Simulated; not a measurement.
# V (Im-3m): further runs

One crystal, V, is run at these levels: PBEsol+D4; tasks: single point, equation of state.

Everything below comes from runs of the program. Logs are shortened: lines on timing, memory, paths and dates and some standing lists are left out, and cuts for length are marked.

**1. Starting point**

The structure is cubic, space group Im-3m (No. 229). The conventional cell has a = 3.029 Å, b = 3.029 Å, c = 3.029 Å, α = 90.00°, β = 90.00°, γ = 90.00°. V (site symmetry m-3m) has 8 V at 2.62 Å as nearest neighbours.

**2. Single point, PBEsol+D4, collinear spin, ferromagnetic start, 13.06 Å³/atom (volume scaled by 0.94)**

input.yaml

```yaml
crystal:
  lattice:
    - [-1.4834362237, 1.4834362237, 1.4834362237]
    - [1.4834362237, -1.4834362237, 1.4834362237]
    - [1.4834362237, 1.4834362237, -1.4834362237]
  atoms:
    - { symbol: V, position: [0.0, 0.0, 0.0], spin: 2.0 }
hamiltonian:
  xc: pbesol
  pseudopotentials: { kind: paw }
  dispersion: d4
magnetization:
  spin_polarized: true
kpoints:
  mp_grid: { grid: [12, 12, 12] }
scf:
  occupations: { method: fermi_dirac, width: 0.05 }
output:
  forces: true
  stress: true
  eigenvalues: true
  write_density: true
  write_potential: true
  elf: true
  volumetric_format: npy
```

Potentials or basis: built-in PAW.

On the command line:

```console
$ dft run input.yaml --threads 2 --pin off --max-ram 5120MiB --backend cpu --events-out ev --progress --plain --runs-dir out
```

Standard output:

```text
Warning: RAYON_NUM_THREADS=2 ignored (pool sized by the plan → 2); use --threads N
Engine: dft, aarch64-unknown-linux-gnu
Pseudopotentials: kind: paw
Pseudopotential: V, paw, valence charge 13, recommended cutoff 420 eV (normal), V.paw
Functional definition: PBEsol
  exchange = pbesol_x
  correlation = pbesol_c
Crystal: 1 atoms, lattice volume = 13.058 Å³
Basis set: ecut = 420 eV, 249 PW (Γ), exchange–correlation on 36×36×36 points (8 copies of the dense FFT grid, shifted against one another)
Bands: 12, of which v1, the nominal top of the filled ones, is band 7 counted from 1 (6 counted from 0)
Symmetry: 48 space group operations
Space group: Im-3m (ITA 229), of the structure as read, at distance tolerance 2.4e-5 Å
Magnetic group: BNS 229.140 (UNI 1642), of the structure as read, at distance tolerance 2.4e-5 Å
k-points: 72 of 1728
Non-local potential: V, projectors of the file, l = 0: 3, l = 1: 2, l = 2: 3, l = 3: 1
PAW form: soft (Blöchl's): semilocal exchange-correlation on the pseudo side does not see the compensation charge
PAW frozen core: V, regenerated for the run's functional, and the local potential with it (the file was generated under x = pbe(κ = 0.804, μ = 0.2195149727645171), c = pbe(β = 0.06672455060314922))
PAW one-centre angular grid: V, 590 points (default); XC on 64 Gauss nodes
Initial density: superposition of atomic densities (chi_scale 0.1, normalization cell)
Starting moments: Σ|m| = 2 μB on 1 of 1 site
Initial wavefunctions: pseudopotential atomic-orbital guess
Functional: x = pbesol(κ = 0.804, μ = 0.12345679012345678), c = pbesol(β = 0.046)
SCF iter   1: F=—  HF=-2886.727932 eV  |F-HF|=—  |Δ(HF+E_count)|=         —  Δρ=1.90e-1 (↑1.90e-1 ↓8.49e-2)  dr2=1.88e0  dr2_m=2.12e0  M=0.342 μB ∫|m|=0.342 μB  β_m=0.30  ethr=3.10e-3  ⟨swp⟩=4.1  Hψ=8088  notcnv=0
Mixer restart at iter 1: flushing history
preconditioner: auto → none  [metal: Δε(μ)=0.042 eV  Ē_g=9.366 eV  σ=0.050 eV  W_gap=0.20  n_scr=0 (ndim 8)  ℏωp=23.0 eV  f_vac=0.000  D(μ)=1.18/eV (n_scr^D=12)]
SCF iter   2: F=—  HF=-2885.343962 eV  |F-HF|=—  |Δ(HF+E_count)|=    1.38e0  Δρ=9.93e-2 (↑9.93e-2 ↓8.22e-2)  dr2=9.25e-2  dr2_m=9.69e-1  M=0.367 μB ∫|m|=0.367 μB  β_m=0.45  ethr=3.10e-3  ⟨swp⟩=2.9  Hψ=4427  notcnv=0  defer=148
SCF iter   3: F=—  HF=-2885.367611 eV  |F-HF|=—  |Δ(HF+E_count)|=   2.36e-2  Δρ=3.80e-2 (↑3.46e-2 ↓3.80e-2)  dr2=2.07e-3  dr2_m=1.56e-1  M=0.322 μB ∫|m|=0.322 μB  β_m=0.59  ethr=7.11e-4  ⟨swp⟩=2.1  Hψ=2487  notcnv=0  defer=148
SCF iter   4: F=—  HF=-2885.481031 eV  |F-HF|=—  |Δ(HF+E_count)|=   1.13e-1  Δρ=8.64e-3 (↑6.72e-3 ↓8.64e-3)  dr2=3.23e-3  dr2_m=6.28e-3  M=0.172 μB ∫|m|=0.172 μB  β_m=0.80  ethr=1.59e-5  ⟨swp⟩=2.0  Hψ=3324  notcnv=0  defer=148
SCF iter   5: F=—  HF=-2885.483102 eV  |F-HF|=—  |Δ(HF+E_count)|=   2.07e-3  Δρ=3.41e-3 (↑1.51e-3 ↓3.41e-3)  dr2=2.05e-3  dr2_m=2.95e-4  M=0.028 μB ∫|m|=0.028 μB  β_m=0.88  ethr=1.59e-5  ⟨swp⟩=2.2  Hψ=3225  notcnv=0  defer=147
SCF iter   6: F=—  HF=-2885.486534 eV  |F-HF|=—  |Δ(HF+E_count)|=   3.43e-3  Δρ=1.32e-3 (↑1.32e-3 ↓6.67e-4)  dr2=3.03e-4  dr2_m=5.21e-5  M=0.043 μB ∫|m|=0.043 μB  β_m=0.94  ethr=1.58e-5  ⟨swp⟩=2.3  Hψ=2734  notcnv=0  defer=146
SCF iter   7: F=—  HF=-2885.486744 eV  |F-HF|=—  |Δ(HF+E_count)|=   2.10e-4  Δρ=8.37e-4 (↑8.37e-4 ↓6.60e-4)  dr2=6.02e-6  dr2_m=6.65e-5  M=0.027 μB ∫|m|=0.027 μB  β_m=0.97  ethr=2.33e-6  ⟨swp⟩=2.5  Hψ=2418  notcnv=0  defer=146
SCF iter   8: F=—  HF=-2885.486763 eV  |F-HF|=—  |Δ(HF+E_count)|=   1.87e-5  Δρ=4.03e-4 (↑4.03e-4 ↓2.63e-4)  dr2=3.97e-6  dr2_m=1.28e-5  M=0.012 μB ∫|m|=0.012 μB  β_m=0.98  ethr=4.63e-8  ⟨swp⟩=2.9  Hψ=2673  notcnv=0  defer=146
SCF iter   9: F=—  HF=-2885.486767 eV  |F-HF|=—  |Δ(HF+E_count)|=   4.35e-6  Δρ=1.27e-4 (↑1.27e-4 ↓8.48e-5)  dr2=3.96e-7  dr2_m=1.30e-6  M=0.004 μB ∫|m|=0.004 μB  β_m=0.99  ethr=3.06e-8  ⟨swp⟩=2.7  Hψ=2490  notcnv=0  defer=146
SCF iter  10: F=—  HF=-2885.486768 eV  |F-HF|=—  |Δ(HF+E_count)|=   6.10e-7  Δρ=3.92e-6 (↑2.69e-6 ↓3.92e-6)  dr2=3.47e-9  dr2_m=4.90e-10  M=0.000 μB ∫|m|=0.000 μB  β_m=1.00  ethr=3.04e-9  ⟨swp⟩=2.2  Hψ=2472  notcnv=0  defer=146
SCF iter  11: F=—  HF=-2885.486768 eV  |F-HF|=—  |Δ(HF+E_count)|=  2.98e-10  Δρ=1.30e-6 (↑1.30e-6 ↓1.16e-6)  dr2=3.75e-12  dr2_m=1.78e-10  M=0.000 μB ∫|m|=0.000 μB  β_m=0.99  ethr=2.67e-11  ⟨swp⟩=2.3  Hψ=2460  notcnv=0  defer=146
SCF iter  12: F=—  HF=-2885.486768 eV  |F-HF|=—  |Δ(HF+E_count)|=  1.07e-10  Δρ=3.52e-7 (↑1.46e-7 ↓3.52e-7)  dr2=1.69e-11  dr2_m=4.21e-12  M=0.000 μB ∫|m|=0.000 μB  β_m=0.94  ethr=1.00e-12  ⟨swp⟩=2.1  Hψ=2518  notcnv=0  defer=146
SCF iter  13: F=-2885.486768 eV  HF=-2885.486768 eV  |F-HF|=1.36e-12  |Δ(HF+E_count)|=  4.55e-13  Δρ=3.10e-8 (↑3.10e-8 ↓1.02e-8)  dr2=1.68e-13  dr2_m=2.25e-14  M=0.000 μB ∫|m|=0.000 μB  ethr=1.00e-12  ⟨swp⟩=6.3  Hψ=7413  notcnv=0
SCF 1 converged in 13 iterations: F = -2885.486768 eV  dr2 = 1.68e-13
WARN: the starting moments were not kept: the SCF closed with an absolute magnetisation of 1.1e-6 μB, where they sum to 2 μB in size (1 site). That is at most 0.1 of that sum. Measured as dr2_m measures the in/out step, that magnetisation stands 6.0e-13 eV from none, at or under the dr2_threshold of 1.0e-7 eV: it is no larger than a step whose dr2_m would equal this threshold. The system may hold no moment; this SCF shows only that its start led to no more than that. To try another start: raise the starting moments (crystal.atoms[].spin, magnetization.per_species, magnetization.initial_magnetization, or on a non-collinear deck that types none of these the spinor_matrix: blocks that start its atoms; where the total moment is fixed, keep their sum and leave initial_magnetization as it is; typed ones take the place of any that the run laid by itself, positive ones on a crystal's lanthanoids without a Hubbard term where scf.initial_density.shell_occupations: [] is typed) or, if the notice of its spin-set hold's release reads "site moments contracting" or "site moments show no strong build", lengthen the hold (scf.mixing.spin_hold: { on: { confirm: 4 } }). Each may lead to a state that holds a moment. A second SCF, from the converged charge density, with the starting moments and any scf.initial_density.shell_occupations laid on it anew, would have followed, and was not run: the deck does not ask for one (magnetization.retry_lost_moments is false, the default). To let it run, set magnetization.retry_lost_moments: true and run the deck again, where that key's refused combinations let it; where memory then withholds it, that run's warning says so.
SCF converged after 13 iterations
Magnetization: 0.0000 μB (6.5000 up, 6.5000 down)
Absolute magnetization: 0.0000 μB (∫|ρ↑−ρ↓|, with the PAW one-centre terms)
Spin contamination: 0.0000 ħ² per cell (⟨S²⟩ above its minimum at these occupations)
Per-site moments (μB) at R_I (Å): [(8.532210273101285e-7, 1.0598721000600606)]
Free energy (F): -2885.486768 eV
Harris-Foulkes:  -2885.486768 eV  (|F-HF|=1.36e-12)
Internal energy: -2885.469037 eV  (E = F + TS)
E sigma→0 (E₀):  -2885.477902 eV
Entropy (-TS):   -0.017731 eV (-17.731 meV/atom)
Fermi energy:    16.987144 eV
--- Per-component energies (eV) ---
  E_band       = -136.832464
  E_kinetic    = 337.144075
  E_local      = -872.492133  (includes V_loc(G=0)·N_el)
  E_nonlocal   = -43.860738
  E_hartree    = 402.597973
  E_xc         = -129.775768
  E_vxc        = -165.259601  (∫ρ·V_xc dr)
  E_paw        = -1086.519133  (= ΣΔE_a)
  E_vpaw       = -197.560272  (= ΣTr[D̂ρ^β])
  E_aug_tail   = 0.000243  (compensation charges beyond the density's cutoff)
  E_ewald      = -1492.517902
  E_disp       = -0.195332  (pairwise vdW)
  E_core_change = 0.149679  (= ΣΔE_core)
  E_smearing   = -0.017731  (= −TS)
  E_closure    = 0.000000  (closes the sum)
  Σ components = -2885.486768   (vs F -2885.486768, Δ=0.00e0)
--- Forces (eV/Å), atoms counted from 1 ---
  atom   1  V     -0.00000000    -0.00000000    -0.00000000
  max |Σ_I F_I| component: 6.57e-32 eV/Å
--- Stress (GPa, compression-positive) ---
       -3.930384      -0.000000       0.000000
        0.000000      -3.930384      -0.000000
        0.000000      -0.000000      -3.930384
  P = ⅓ Tr σ = -3.9304 GPa (-39.304 kbar)
--- Band table (eV; the first three rows and the last of 144) ---
  k-point 0 ↑: bands = ["-46.4154", "-19.7614", "-19.7614", "-19.7614", "10.3248", "17.4194", "17.4194", "17.4194", "19.5094", "19.5094", "37.7710", "37.7710"]
  k-point 1 ↑: bands = ["-46.4004", "-19.8322", "-19.7829", "-19.7620", "10.6118", "17.2952", "17.3893", "17.6292", "19.3719", "19.5182", "37.2808", "37.7121"]
  k-point 2 ↑: bands = ["-46.3592", "-20.0231", "-19.8411", "-19.7635", "11.4133", "16.9696", "17.2267", "18.2287", "19.1622", "19.5537", "35.8057", "37.1467"]
  k-point 71 ↓: bands = ["-46.0319", "-20.4465", "-20.4465", "-20.4465", "13.8379", "13.8379", "20.9108", "20.9108", "20.9108", "27.4687", "27.4687", "27.4687"]
```

Run time: 3.5 s. Hardware: 2 threads of Arm Neoverse N1, shared host; peak memory 0.28 GiB.

What came out:

| Quantity | Value |
| --- | --- |
| Free energy | -2885.4868 eV |
| Pressure | -3.9 GPa |
| Band gap on the k mesh | none (metal or under the smearing width) |
| Net moment | 0.00 μB per cell |
| Absolute moment | 0.00 μB per cell |

Caveat: pairwise dispersion overbinds metals, which lowers pressure and volume; the PAW data sets come from PBE, with cores solved anew for the run's functional, which leaves a small shift of forces and pressure; the starting moments weren't kept.

**3. Single point, PBEsol+D4, collinear spin, ferromagnetic start, 13.34 Å³/atom (volume scaled by 0.96)**

input.yaml

```yaml
crystal:
  lattice:
    - [-1.4938833019, 1.4938833019, 1.4938833019]
    - [1.4938833019, -1.4938833019, 1.4938833019]
    - [1.4938833019, 1.4938833019, -1.4938833019]
  atoms:
    - { symbol: V, position: [0.0, 0.0, 0.0], spin: 2.0 }
hamiltonian:
  xc: pbesol
  pseudopotentials: { kind: paw }
  dispersion: d4
magnetization:
  spin_polarized: true
kpoints:
  mp_grid: { grid: [12, 12, 12] }
scf:
  occupations: { method: fermi_dirac, width: 0.05 }
output:
  forces: true
  stress: true
  eigenvalues: true
```

Potentials or basis: built-in PAW.

On the command line:

```console
$ dft run input.yaml --threads 2 --pin off --max-ram 5120MiB --backend cpu --events-out ev --progress --plain --runs-dir out
```

It took 3.2 s on 2 threads of Arm Neoverse N1, shared host; peak memory 0.28 GiB.

It converged, with:

- Free energy: -2885.4767 eV
- Pressure: -7.6 GPa
- Band gap on the k mesh: none (metal or under the smearing width)
- Net moment: 0.00 μB per cell
- Absolute moment: 0.00 μB per cell

Caveat: pairwise dispersion overbinds metals, which lowers pressure and volume; the PAW data sets come from PBE, with cores solved anew for the run's functional, which leaves a small shift of forces and pressure; the starting moments weren't kept.

**4. Single point, PBEsol+D4, collinear spin, ferromagnetic start, 13.61 Å³/atom (volume scaled by 0.98)**

Edit input.yaml of step 3 so:

```diff
@@ -2,5 +2,5 @@
   lattice:
-    - [-1.4938833019, 1.4938833019, 1.4938833019]
-    - [1.4938833019, -1.4938833019, 1.4938833019]
-    - [1.4938833019, 1.4938833019, -1.4938833019]
+    - [-1.5041862709, 1.5041862709, 1.5041862709]
+    - [1.5041862709, -1.5041862709, 1.5041862709]
+    - [1.5041862709, 1.5041862709, -1.5041862709]
   atoms:
@@ -21 +21,5 @@
   eigenvalues: true
+  write_density: true
+  write_potential: true
+  elf: true
+  volumetric_format: npy
```

On the command line:

```console
$ dft run input.yaml --threads 2 --pin off --max-ram 5120MiB --backend cpu --events-out ev --progress --plain --runs-dir out
```

It took 3.4 s on 2 threads of Arm Neoverse N1, shared host; peak memory 0.28 GiB.

The run converged. Its results:

```yaml
Free_energy: -2885.4605 eV
Pressure: -11.0 GPa
Band_gap_on_the_k_mesh: none (metal or under the smearing width)
Net_moment: 0.00 μB per cell
Absolute_moment: 0.00 μB per cell
```

Caveat: pairwise dispersion overbinds metals, which lowers pressure and volume; the PAW data sets come from PBE, with cores solved anew for the run's functional, which leaves a small shift of forces and pressure; the starting moments weren't kept.

**5. Single point, PBEsol+D4, collinear spin, ferromagnetic start, 13.89 Å³/atom**

input.yaml

```yaml
crystal:
  lattice:
    - [-1.51435, 1.51435, 1.51435]
    - [1.51435, -1.51435, 1.51435]
    - [1.51435, 1.51435, -1.51435]
  atoms:
    - { symbol: V, position: [0.0, 0.0, 0.0], spin: 2.0 }
hamiltonian:
  xc: pbesol
  pseudopotentials: { kind: paw }
  dispersion: d4
magnetization:
  spin_polarized: true
kpoints:
  mp_grid: { grid: [12, 12, 12] }
scf:
  occupations: { method: fermi_dirac, width: 0.05 }
output:
  forces: true
  stress: true
  eigenvalues: true
```

On the command line:

```console
$ dft run input.yaml --threads 2 --pin off --max-ram 5120MiB --backend cpu --events-out ev --progress --plain --runs-dir out
```

It took 3.5 s on 2 threads of Arm Neoverse N1, shared host; peak memory 0.28 GiB.

It converged, with:

```yaml
Free_energy: -2885.4388 eV
Pressure: -14.0 GPa
Band_gap_on_the_k_mesh: none (metal or under the smearing width)
Net_moment: 0.00 μB per cell
Absolute_moment: 0.00 μB per cell
```

Caveat: pairwise dispersion overbinds metals, which lowers pressure and volume; the PAW data sets come from PBE, with cores solved anew for the run's functional, which leaves a small shift of forces and pressure; the starting moments weren't kept.

**6. Single point, PBEsol+D4, collinear spin, ferromagnetic start, 14.17 Å³/atom (volume scaled by 1.02)**

Edit input.yaml of step 5 so:

```diff
@@ -2,5 +2,5 @@
   lattice:
-    - [-1.51435, 1.51435, 1.51435]
-    - [1.51435, -1.51435, 1.51435]
-    - [1.51435, 1.51435, -1.51435]
+    - [-1.5243791002, 1.5243791002, 1.5243791002]
+    - [1.5243791002, -1.5243791002, 1.5243791002]
+    - [1.5243791002, 1.5243791002, -1.5243791002]
   atoms:
```

Potentials or basis: built-in PAW.

On the command line:

```console
$ dft run input.yaml --threads 2 --pin off --max-ram 5120MiB --backend cpu --events-out ev --progress --plain --runs-dir out
```

Run time: 3 s. Hardware: 2 threads of Arm Neoverse N1, shared host; peak memory 0.28 GiB.

It converged, with:

- Free energy: -2885.4121 eV
- Pressure: -16.8 GPa
- Band gap on the k mesh: none (metal or under the smearing width)
- Net moment: 0.00 μB per cell
- Absolute moment: 0.00 μB per cell

Caveat: pairwise dispersion overbinds metals, which lowers pressure and volume; the PAW data sets come from PBE, with cores solved anew for the run's functional, which leaves a small shift of forces and pressure; the starting moments weren't kept.

**7. Single point, PBEsol+D4, collinear spin, ferromagnetic start, 14.45 Å³/atom (volume scaled by 1.04)**

Edit input.yaml of step 6 so:

```diff
@@ -2,5 +2,5 @@
   lattice:
-    - [-1.5243791002, 1.5243791002, 1.5243791002]
-    - [1.5243791002, -1.5243791002, 1.5243791002]
-    - [1.5243791002, 1.5243791002, -1.5243791002]
+    - [-1.5342779432, 1.5342779432, 1.5342779432]
+    - [1.5342779432, -1.5342779432, 1.5342779432]
+    - [1.5342779432, 1.5342779432, -1.5342779432]
   atoms:
@@ -21 +21,5 @@
   eigenvalues: true
+  write_density: true
+  write_potential: true
+  elf: true
+  volumetric_format: npy
```

On the command line:

```console
$ dft run input.yaml --threads 2 --pin off --max-ram 5120MiB --backend cpu --events-out ev --progress --plain --runs-dir out
```

Wall time 3.9 s (2 threads of Arm Neoverse N1, shared host); peak memory 0.29 GiB.

Results (log left out):

| Item | Value |
| --- | --- |
| Free energy | -2885.3808 eV |
| Pressure | -19.2 GPa |
| Band gap on the k mesh | none (metal or under the smearing width) |
| Net moment | 0.00 μB per cell |
| Absolute moment | 0.00 μB per cell |

Caveat: pairwise dispersion overbinds metals, which lowers pressure and volume; the PAW data sets come from PBE, with cores solved anew for the run's functional, which leaves a small shift of forces and pressure; the starting moments weren't kept.

**8. Single point, PBEsol+D4, collinear spin, ferromagnetic start, 14.72 Å³/atom (volume scaled by 1.06)**

Edit input.yaml of step 7 so:

```diff
@@ -2,5 +2,5 @@
   lattice:
-    - [-1.5342779432, 1.5342779432, 1.5342779432]
-    - [1.5342779432, -1.5342779432, 1.5342779432]
-    - [1.5342779432, 1.5342779432, -1.5342779432]
+    - [-1.5440506776, 1.5440506776, 1.5440506776]
+    - [1.5440506776, -1.5440506776, 1.5440506776]
+    - [1.5440506776, 1.5440506776, -1.5440506776]
   atoms:
```

On the command line:

```console
$ dft run input.yaml --threads 2 --pin off --max-ram 5120MiB --backend cpu --events-out ev --progress --plain --runs-dir out
```

Run time: 3.4 s. Hardware: 2 threads of Arm Neoverse N1, shared host; peak memory 0.29 GiB.

The run converged. Its results:

```yaml
Free_energy: -2885.3455 eV
Pressure: -21.5 GPa
Band_gap_on_the_k_mesh: none (metal or under the smearing width)
Net_moment: 0.00 μB per cell
Absolute_moment: 0.00 μB per cell
```

Caveat: pairwise dispersion overbinds metals, which lowers pressure and volume; the PAW data sets come from PBE, with cores solved anew for the run's functional, which leaves a small shift of forces and pressure; the starting moments weren't kept.

**9. Equation of state, PBEsol+D4, collinear spin, ferromagnetic start**

Potentials or basis: built-in PAW.

No new run: the results of the series are fitted here.

Results:

```
Equilibrium volume : 12.79 Å³/atom (rough: see the caveat)
Bulk modulus       : 198 GPa (rough)
```

Energy against volume, from the lowest point:
```
volume (Å³/atom)  energy (meV/atom)
          13.058               0.00
          13.336              10.07
          13.613              26.24
          13.891              47.96
          14.169              74.70
          14.447             105.97
          14.725             141.30
```

Caveat: the minimum lies near or beyond the end of the volumes run.
